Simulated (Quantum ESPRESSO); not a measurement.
# RuN (F-43m) in Quantum ESPRESSO: a series of runs

The runs below take RuN through phonons, with LDA, PBE.

Program: Quantum ESPRESSO 7.5. These are calculated values, not measurements. Logs are shortened: lines on timing, memory, paths and dates and some standing lists are left out, and cuts for length are marked.

### 1 The crystal as given

Symmetry: F-43m, No. 216, cubic system. Conventional cell: a = 4.564 Å, b = 4.564 Å, c = 4.564 Å, α = 90.00°, β = 90.00°, γ = 90.00°. Ru (site symmetry -43m) is surrounded by 4 N at 1.98 Å. N (site symmetry -43m) is surrounded by 4 Ru at 1.98 Å.

The cell comes from a database or a generator and needn't be the stable form of this composition.

### 2 Phonons, LDA

File pw.in:

```
&CONTROL
  calculation = 'scf'
  prefix = 'pwscf'
  outdir = './tmp'
  pseudo_dir = './pseudo'
  tprnfor = .true.
  tstress = .true.
  disk_io = 'low'
/
&SYSTEM
  ibrav = 0
  nat = 2
  ntyp = 2
  ecutwfc = 45
  ecutrho = 360
  nbnd = 17
  occupations = 'smearing'
  smearing = 'mv'
  degauss = 0.01469973
/
&ELECTRONS
  conv_thr = 4d-10
  electron_maxstep = 120
  mixing_beta = 0.5
/
ATOMIC_SPECIES
Ru   101.0700 ru_lda_v1.2.uspp.F.UPF
N     14.0070 n_lda_v1.2.uspp.F.UPF
CELL_PARAMETERS angstrom
   0.0000000000    2.2821370000    2.2821370000
   2.2821370000    0.0000000000    2.2821370000
   2.2821370000    2.2821370000    0.0000000000
ATOMIC_POSITIONS angstrom
Ru     0.0000000000    0.0000000000    0.0000000000
N      1.1410685000    1.1410685000    1.1410685000
K_POINTS automatic
8 8 8 0 0 0
```

File relax.in:

```
&CONTROL
  calculation = 'vc-relax'
  prefix = 'pwscf'
  outdir = './tmp'
  pseudo_dir = './pseudo'
  tprnfor = .true.
  tstress = .true.
  disk_io = 'low'
  nstep = 40
  forc_conv_thr = 0.0001
  etot_conv_thr = 1d-06
/
&SYSTEM
  ibrav = 0
  nat = 2
  ntyp = 2
  ecutwfc = 45
  ecutrho = 360
  nbnd = 17
  occupations = 'smearing'
  smearing = 'mv'
  degauss = 0.01469973
/
&ELECTRONS
  conv_thr = 4d-10
  electron_maxstep = 120
  mixing_beta = 0.5
/
&IONS
  ion_dynamics = 'bfgs'
/
&CELL
  cell_dynamics = 'bfgs'
  press = 0
  press_conv_thr = 0.2
/
ATOMIC_SPECIES
Ru   101.0700 ru_lda_v1.2.uspp.F.UPF
N     14.0070 n_lda_v1.2.uspp.F.UPF
CELL_PARAMETERS angstrom
   0.0000000000    2.2821370000    2.2821370000
   2.2821370000    0.0000000000    2.2821370000
   2.2821370000    2.2821370000    0.0000000000
ATOMIC_POSITIONS angstrom
Ru     0.0000000000    0.0000000000    0.0000000000
N      1.1410685000    1.1410685000    1.1410685000
K_POINTS automatic
8 8 8 0 0 0
```

File scf2.in:

```
&CONTROL
  calculation = 'scf'
  prefix = 'pwscf'
  outdir = './tmp'
  pseudo_dir = './pseudo'
  tprnfor = .true.
  tstress = .true.
  disk_io = 'low'
/
&SYSTEM
  ibrav = 0
  nat = 2
  ntyp = 2
  ecutwfc = 45
  ecutrho = 360
  nbnd = 17
  occupations = 'smearing'
  smearing = 'mv'
  degauss = 0.01469973
/
&ELECTRONS
  conv_thr = 1d-13
  electron_maxstep = 120
  mixing_beta = 0.5
  startingpot = 'file'
  startingwfc = 'file'
/
ATOMIC_SPECIES
Ru   101.0700 ru_lda_v1.2.uspp.F.UPF
N     14.0070 n_lda_v1.2.uspp.F.UPF
CELL_PARAMETERS angstrom
   0.0000000000    2.2351456970    2.2351456970
   2.2351456970    0.0000000000    2.2351456970
   2.2351456970    2.2351456970    0.0000000000
ATOMIC_POSITIONS angstrom
Ru     0.0000000000    0.0000000000    0.0000000000
N      1.1175728485    1.1175728485    1.1175728485
K_POINTS automatic
8 8 8 0 0 0
```

File ph.in:

```
phonons of RuN
&INPUTPH
  prefix = 'pwscf'
  outdir = './tmp'
  tr2_ph = 1d-16
  fildyn = 'dyn'
  niter_ph = 60
  alpha_mix(1) = 0.4
/
0.0000000000 0.0000000000 0.0000000000
```

File dynmat.in:

```
&INPUT
  fildyn = 'dyn'
  asr = 'crystal'
  filout = 'dynmat.disp'
  fileig = 'dynmat.eig'
/
```

Potentials or basis: GBRV 1.5 LDA.

On the command line:

```
$ OMP_NUM_THREADS=1 pw.x -in pw.in > pw.out
$ OMP_NUM_THREADS=1 pw.x -in relax.in > relax.out
$ OMP_NUM_THREADS=1 pw.x -in scf2.in > scf2.out
$ OMP_NUM_THREADS=1 ph.x -in ph.in > ph.out
$ OMP_NUM_THREADS=1 dynmat.x -in dynmat.in > dynmat.out
```

pw.out:

```text
This program is part of the open-source Quantum ESPRESSO suite
     for quantum simulation of materials; please cite
[... 9 lines left out ...]
     --------------------
     sticks:   dense  smooth     PW     G-vecs:    dense   smooth      PW
     Sum         925     463    151                18499     6567    1243

     Using Slab Decomposition

     bravais-lattice index     =            0
     lattice parameter (alat)  =       6.0990  a.u.
     unit-cell volume          =     160.4175 (a.u.)^3
     number of atoms/cell      =            2
     number of atomic types    =            2
     number of electrons       =        21.00
     number of Kohn-Sham states=           17
     kinetic-energy cutoff     =      45.0000  Ry
     charge density cutoff     =     360.0000  Ry
     scf convergence threshold =      4.0E-10
     mixing beta               =       0.5000
     number of iterations used =            8  plain     mixing
     Exchange-correlation= SLA  PZ   NOGX NOGC
                           (   1   1   0   0   0   0   0)

     celldm(1)=   6.098957  celldm(2)=   0.000000  celldm(3)=   0.000000
     celldm(4)=   0.000000  celldm(5)=   0.000000  celldm(6)=   0.000000

     crystal axes: (cart. coord. in units of alat)
               a(1) = (   0.000000   0.707107   0.707107 )
               a(2) = (   0.707107   0.000000   0.707107 )
               a(3) = (   0.707107   0.707107   0.000000 )

     reciprocal axes: (cart. coord. in units 2 pi/alat)
               b(1) = ( -0.707107  0.707107  0.707107 )
               b(2) = (  0.707107 -0.707107  0.707107 )
               b(3) = (  0.707107  0.707107 -0.707107 )

     PseudoPot. # 1 for Ru read from file:
     ru_lda_v1.2.uspp.F.UPF
     Pseudo is Ultrasoft + core correction, Zval = 16.0
     Generated by new atomic code, or converted to UPF format
     Using radial grid of  967 points,  6 beta functions with:
                l(1) =   0
                l(2) =   0
                l(3) =   1
                l(4) =   1
                l(5) =   2
                l(6) =   2
     Q(r) pseudized with  8 coefficients,  rinner =    1.300   1.300   1.300
                                                       1.300   1.300

     PseudoPot. # 2 for N  read from file:
     n_lda_v1.2.uspp.F.UPF
     Pseudo is Ultrasoft + core correction, Zval =  5.0
     Generated by new atomic code, or converted to UPF format
     Using radial grid of  729 points,  4 beta functions with:
                l(1) =   0
                l(2) =   0
                l(3) =   1
                l(4) =   1
     Q(r) pseudized with  8 coefficients,  rinner =    0.900   0.900   0.900

     atomic species   valence    mass     pseudopotential
     Ru               16.00   101.07000     Ru( 1.00)
     N                 5.00    14.00700     N ( 1.00)

     24 Sym. Ops. (no inversion) found

   Cartesian axes

     site n.     atom                  positions (alat units)
         1        Ru     tau(   1) = (   0.0000000   0.0000000   0.0000000  )
         2        N      tau(   2) = (   0.3535534   0.3535534   0.3535534  )

     number of k points=    29  Marzari-Vanderbilt smearing, width (Ry)=  0.0147
                       cart. coord. in units 2pi/alat
        k(    1) = (   0.0000000   0.0000000   0.0000000), wk =   0.0039062
        k(    2) = (   0.0883883   0.0883883  -0.0883883), wk =   0.0312500
        k(    3) = (   0.1767767   0.1767767  -0.1767767), wk =   0.0312500
        k(    4) = (   0.2651650   0.2651650  -0.2651650), wk =   0.0312500
        k(    5) = (  -0.3535534  -0.3535534   0.3535534), wk =   0.0156250
        k(    6) = (   0.1767767   0.0000000   0.0000000), wk =   0.0234375
[... 21 lines left out ...]
        k(   28) = (  -0.7071068   0.1767767  -0.0000000), wk =   0.0468750
        k(   29) = (  -0.7071068   0.3535534   0.0000000), wk =   0.0234375

     Dense  grid:    18499 G-vectors     FFT dimensions: (  40,  40,  40)

     Smooth grid:     6567 G-vectors     FFT dimensions: (  27,  27,  27)

     Check: negative core charge=   -0.000001

     Initial potential from superposition of free atoms

     starting charge      20.0000, renormalised to      21.0000

     negative rho (up, down):  7.039E-02 0.000E+00
     Starting wfcs are   17 randomized atomic wfcs

     Self-consistent Calculation

     iteration #  1     ecut=    45.00 Ry     beta= 0.50
     Davidson diagonalization with overlap
     ethr =  1.00E-02,  avg # of iterations =  3.1

     negative rho (up, down):  7.035E-02 0.000E+00

     total energy              =    -213.59247994 Ry
     estimated scf accuracy    <       2.15344977 Ry

     iteration #  2     ecut=    45.00 Ry     beta= 0.50
     Davidson diagonalization with overlap
     ethr =  1.00E-02,  avg # of iterations =  2.1

     negative rho (up, down):  6.962E-02 0.000E+00

     total energy              =    -213.99009473 Ry
     estimated scf accuracy    <       3.47208478 Ry
[... 55 lines left out ...]
     iteration #  9     ecut=    45.00 Ry     beta= 0.50
     Davidson diagonalization with overlap
     ethr =  5.61E-11,  avg # of iterations =  2.9

     negative rho (up, down):  6.945E-02 0.000E+00

     total energy              =    -214.56450138 Ry
     estimated scf accuracy    <          3.7E-09 Ry

     iteration # 10     ecut=    45.00 Ry     beta= 0.50
     Davidson diagonalization with overlap
     ethr =  1.75E-11,  avg # of iterations =  1.0

     negative rho (up, down):  6.945E-02 0.000E+00

     End of self-consistent calculation

          k = 0.0000 0.0000 0.0000 (   869 PWs)   bands (ev):

   -57.0549 -27.0654 -27.0654 -27.0654  -0.5168   9.0461   9.0461   9.0461
    14.4038  14.4038  17.2793  20.3070  20.3070  20.3070  30.5307  30.5307
    30.5307

          k = 0.0884 0.0884-0.0884 (   833 PWs)   bands (ev):

   -57.0522 -27.0965 -27.0700 -27.0700  -0.3596   8.9281   9.1673   9.1673
    14.3237  14.3237  17.8806  19.8774  20.2405  20.2405  28.6112  30.7814
    30.7814

          k = 0.1768 0.1768-0.1768 (   821 PWs)   bands (ev):

   -57.0458 -27.1711 -27.0810 -27.0810   0.0047   8.8877   9.4331   9.4331
    14.2993  14.2993  17.7862  19.8382  19.8382  20.2752  26.0461  31.3017
    31.3017

          k = 0.2652 0.2652-0.2652 (   820 PWs)   bands (ev):

   -57.0394 -27.2449 -27.0920 -27.0920   0.3367   9.2654   9.6410   9.6410
    14.6026  14.6026  16.1418  19.0430  19.0430  21.8569  24.7600  31.5552
    31.5552

          k =-0.3536-0.3536 0.3536 (   832 PWs)   bands (ev):

   -57.0368 -27.2752 -27.0965 -27.0965   0.4613   9.6228   9.7047   9.7047
    14.8911  14.8911  15.2401  18.5432  18.5432  22.2796  24.8420  31.5755
    31.5755

          k = 0.1768 0.0000 0.0000 (   825 PWs)   bands (ev):

   -57.0513 -27.0963 -27.0767 -27.0767  -0.3072   8.7799   9.2733   9.2733
    14.0288  14.5369  18.1499  19.9850  19.9850  20.0897  29.4752  30.1151
    30.1151

          k = 0.2652 0.0884-0.0884 (   824 PWs)   bands (ev):

   -57.0462 -27.1517 -27.0893 -27.0865  -0.0124   8.6646   9.5253   9.5605
    13.7897  14.6413  18.3769  19.5035  19.6888  20.2253  27.3107  30.2313
    31.0058

          k = 0.3536 0.1768-0.1768 (   824 PWs)   bands (ev):

   -57.0398 -27.2217 -27.1014 -27.1003   0.3266   8.9402   9.7434   9.8170
    14.0015  14.8484  16.5729  18.7680  19.3613  21.8380  25.5376  30.7673
    31.0283

          k =-0.2652-0.4419 0.4419 (   817 PWs)   bands (ev):

   -57.0359 -27.2633 -27.1148 -27.1033   0.5125   9.4156   9.8810   9.9014
    14.4649  14.9090  15.3057  18.3990  18.5580  22.8986  25.1089  30.5203
    31.2392

          k =-0.1768-0.3536 0.3536 (   813 PWs)   bands (ev):

   -57.0368 -27.2533 -27.1185 -27.0966   0.4717   9.5199   9.6572   9.8262
    14.4132  14.8001  15.6389  18.2606  18.9936  22.7753  25.0474  29.9745
    31.7333

          k =-0.0884-0.2652 0.2652 (   823 PWs)   bands (ev):

   -57.0419 -27.1986 -27.1090 -27.0840   0.2171   8.9889   9.5917   9.6046
    13.9924  14.7311  17.1051  18.7853  19.8360  21.3880  25.8585  29.3886
    32.5381

          k = 0.0000-0.1768 0.1768 (   825 PWs)   bands (ev):

   -57.0483 -27.1335 -27.0890 -27.0730  -0.1334   8.8171   9.3172   9.4000
    14.0321  14.4847  18.4284  19.2261  20.1233  20.2670  27.6124  29.3563
    32.1697

          k = 0.3536 0.0000 0.0000 (   833 PWs)   bands (ev):

   -57.0428 -27.1698 -27.1041 -27.1041   0.1762   8.3831   9.9212   9.9212
    13.3100  14.8740  18.9056  18.9056  19.0835  20.3338  28.7530  30.0711
    30.0711

          k = 0.4419 0.0884-0.0884 (   821 PWs)   bands (ev):

   -57.0377 -27.2154 -27.1227 -27.1167   0.4434   8.4599  10.2507  10.2866
    13.3364  15.0574  17.0039  18.1748  18.9073  22.0569  27.4307  30.1117
    30.5218

          k =-0.1768-0.5303 0.5303 (   818 PWs)   bands (ev):

   -57.0338 -27.2440 -27.1491 -27.1197   0.6272   8.8822  10.4223  10.4728
    13.6719  14.9885  15.4607  17.9083  18.3490  23.8648  26.2265  29.3468
    30.9184

          k =-0.0884-0.4419 0.4419 (   822 PWs)   bands (ev):

   -57.0334 -27.2390 -27.1682 -27.1114   0.6421   9.2655  10.2882  10.3454
    13.6010  14.4262  15.9898  17.5817  18.5468  24.5959  25.5692  28.4511
    31.2365

          k = 0.0000-0.3536 0.3536 (   819 PWs)   bands (ev):

   -57.0368 -27.2192 -27.1527 -27.0966   0.4821   9.4406   9.5924   9.9622
    13.9882  14.7017  16.1815  17.8369  19.3782  23.1958  25.8160  28.2022
    31.9298

          k = 0.5303-0.0000 0.0000 (   809 PWs)   bands (ev):

   -57.0343 -27.2414 -27.1314 -27.1314   0.6091   8.2444  10.8097  10.8097
    13.0355  15.2369  17.3588  17.4117  17.4117  22.9896  28.7030  29.5906
    30.9430

          k =-0.0884-0.6187 0.6187 (   812 PWs)   bands (ev):

   -57.0317 -27.2564 -27.1511 -27.1360   0.7290   8.4168  11.0327  11.1150
    13.2319  15.1877  15.7276  17.1294  17.5621  24.4613  27.6630  28.9159
    31.2078

          k = 0.0000-0.5303 0.5303 (   812 PWs)   bands (ev):

   -57.0313 -27.2397 -27.1822 -27.1277   0.7437   8.8243  10.7958  11.2255
    12.8002  14.7368  15.7499  17.4557  17.7585  25.3941  26.8419  27.8186
    31.0723

          k =-0.7071 0.0000 0.0000 (   790 PWs)   bands (ev):

   -57.0308 -27.2706 -27.1427 -27.1427   0.7674   8.2399  11.3228  11.3228
    13.2561  15.3959  16.2513  16.6236  16.6236  24.8772  27.4197  29.6516
    31.5722

          k = 0.3536 0.1768 0.0000 (   828 PWs)   bands (ev):

   -57.0411 -27.1917 -27.1185 -27.0944   0.2679   8.6917   9.7601   9.9066
    13.6390  14.8733  17.3733  18.5281  19.6813  21.3879  26.9095  28.9118
    32.1611

          k =-0.2652-0.4419 0.6187 (   817 PWs)   bands (ev):

   -57.0359 -27.2326 -27.1419 -27.1069   0.5248   9.1094   9.8044  10.2968
    13.9164  14.8167  15.9282  17.8696  19.0895  23.2393  25.8871  29.0008
    31.2987

          k =-0.1768-0.3536 0.5303 (   812 PWs)   bands (ev):

   -57.0338 -27.2500 -27.1496 -27.1135   0.6225   9.3809   9.8560  10.5282
    13.7879  14.7199  15.5196  17.8658  18.5048  24.1284  25.5193  29.2401
    30.8244

          k =-0.1768-0.5303 0.7071 (   814 PWs)   bands (ev):

   -57.0338 -27.2375 -27.1477 -27.1273   0.6319   8.6125  10.3792  10.8499
    13.4353  14.9737  16.0471  17.3151  18.5504  23.6358  27.3719  28.8996
    30.6020

          k =-0.0884-0.4419 0.6187 (   812 PWs)   bands (ev):

   -57.0317 -27.2366 -27.1757 -27.1321   0.7279   8.9875  10.3954  11.1736
    13.1748  14.5938  15.6610  17.1788  18.3319  25.2254  26.6189  28.3898
    30.0439

          k = 0.0000-0.3536 0.5303 (   819 PWs)   bands (ev):

   -57.0325 -27.2268 -27.1829 -27.1219   0.6869   9.2558  10.0188  10.9447
    13.3592  14.3622  16.0745  17.1374  18.6328  25.1735  26.0171  28.0491
    30.5279

          k =-0.7071 0.1768-0.0000 (   800 PWs)   bands (ev):

   -57.0308 -27.2541 -27.1595 -27.1432   0.7682   8.5826  11.0052  11.2870
    13.2390  14.7204  15.7145  16.7420  17.8557  25.2676  27.3311  28.7409
    30.0886

          k =-0.7071 0.3536 0.0000 (   792 PWs)   bands (ev):

   -57.0308 -27.2264 -27.1874 -27.1437   0.7691   9.1166  10.4627  11.2502
    13.2277  14.2033  15.6996  16.8528  18.4379  25.9324  27.2328  28.2922
    28.6090

     the Fermi energy is    15.9733 ev

!    total energy              =    -214.56450138 Ry
     estimated scf accuracy    <          4.3E-11 Ry
     smearing contrib. (-TS)   =       0.00021691 Ry
     internal energy E=F+TS    =    -214.56471829 Ry

     The total energy is F=E-TS. E is the sum of the following terms:
     one-electron contribution =     -61.87668581 Ry
     hartree contribution      =      42.54349692 Ry
     xc contribution           =     -30.98589694 Ry
     ewald contribution        =    -164.24563246 Ry

     convergence has been achieved in  10 iterations

     negative rho (up, down):  6.945E-02 0.000E+00

     Forces acting on atoms (cartesian axes, Ry/au):

     atom    1 type  1   force =     0.00000000    0.00000000    0.00000000
     atom    2 type  2   force =     0.00000000    0.00000000    0.00000000

     Total force =     0.000000     Total SCF correction =     0.000000

     Computing stress (Cartesian axis) and pressure

     negative rho (up, down):  6.945E-02 0.000E+00
          total   stress  (Ry/bohr**3)                   (kbar)     P=     -166.42
  -0.00113132   0.00000000   0.00000000         -166.42        0.00        0.00
  -0.00000000  -0.00113132   0.00000000           -0.00     -166.42        0.00
   0.00000000   0.00000000  -0.00113132            0.00        0.00     -166.42

=------------------------------------------------------------------------------=
   JOB DONE.
=------------------------------------------------------------------------------=
```

Wall time 2.4 min (1 thread of Arm Neoverse V1, shared host); peak memory 0.11 GiB.

What came out:

```
Free energy                            : -2919.3762 eV
Relaxed volume                         : 11.17 Å³/atom
Relaxed cell                           : a = 3.161 Å, b = 3.161 Å, c = 3.161 Å, α = 60.00°, β = 60.00°, γ = 60.00°
Space group after relaxing (to 0.05 Å) : F-43m (No. 216)
Pressure after relaxing                : 0.0 GPa
Band gap on the k mesh                 : none (metal or under the smearing width)
Highest phonon frequency at Γ          : 553 cm⁻¹
```

Step by step:
| step | energy change (eV) | largest force (eV/Å) | pressure (GPa) | volume (Å³) |
| --- | --- | --- | --- | --- |
| 1 | 0.0000 | 0.0000 | -16.64 | 23.77 |
| 2 | -0.0664 | 0.0000 | 7.67 | 21.81 |
| 3 | -0.0787 | 0.0000 | -0.82 | 22.39 |
| 4 | -0.0788 | 0.0000 | -0.04 | 22.34 |
| 5 | -0.0788 | 0.0000 | 0.00 | 22.33 |

Final structure:
```cif
data_structure
_symmetry_space_group_name_H-M 'P 1'
_symmetry_Int_Tables_number 1
_cell_length_a 3.1610
_cell_length_b 3.1610
_cell_length_c 3.1610
_cell_angle_alpha 60.000
_cell_angle_beta 60.000
_cell_angle_gamma 60.000
_cell_volume 22.33
loop_
_atom_site_label
_atom_site_type_symbol
_atom_site_fract_x
_atom_site_fract_y
_atom_site_fract_z
_atom_site_occupancy
Ru1 Ru 0.00000 0.00000 0.00000 1
N1 N 0.25000 0.25000 0.25000 1
```

Phonon frequencies in cm⁻¹ (negative: imaginary):
```tsv
q point	frequencies
(0.000, 0.000, 0.000)	-8 -8 -8 553 553 553
```

Optical modes at Γ, degenerate ones joined:
```csv
cm⁻¹,components,symmetry,active in
553,3,T2,IR and Raman
```

Caveat: the mesh is thin for the phonons of a metal.

[end of part 1 of 2]
